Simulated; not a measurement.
MoS2:

```xyz
3
Lattice="1.5800 0.9122 6.1500 -1.5800 0.9122 6.1500 0.0000 -1.8244 6.1500" Properties=species:S:1:pos:R:3 pbc="T T T"
Mo    0.0000    0.0000    0.0000
S     0.0000    0.0000    7.6936
S     0.0000    0.0000    4.6125
```

Measurements of this composition are mostly on another form, of space group No. 194.

Base run:

* Program: an electronic-structure code
* Functional: LDA
* Potentials or basis: all-electron LAPW, scalar-relativistic
* Cutoff: 246 eV
* Density cutoff: 983 eV
* Basis error allowed: 0.002 eV/atom
* k mesh: 10 × 10 × 10
* Occupations: fermi-dirac, width 0.05 eV
* Spin: no spin polarisation

Its results: band gap on the k mesh 0.88 eV, indirect (least direct gap 1.96 eV); pressure -2.4 GPa; largest force 0.086 eV/Å.

**Question.** After a change of settings the same cell gave: band gap on the k mesh 0.91 eV, indirect (least direct gap 1.96 eV); pressure 0.4 GPa; largest force 0.260 eV/Å. Which change was it?
A. functional from LDA to PBE
B. functional from LDA to PBEsol
C. functional from LDA to r2SCAN

**Answer.** B.

PBEsol binds less tightly than LDA, so the same cell stands under more pressure.

Not every run made on this cell is shown here.

Wall time of the runs with 3 atoms in the input: PBEsol band structure, 52 s; LDA band structure, 58 s; r2SCAN band structure, 60 s; PBE band structure, 65 s. They ran on 2 threads of Intel Xeon at 2.7 GHz. Each time covers all that its run computed. The hosts were shared, so the times are rough. The program was a development build.
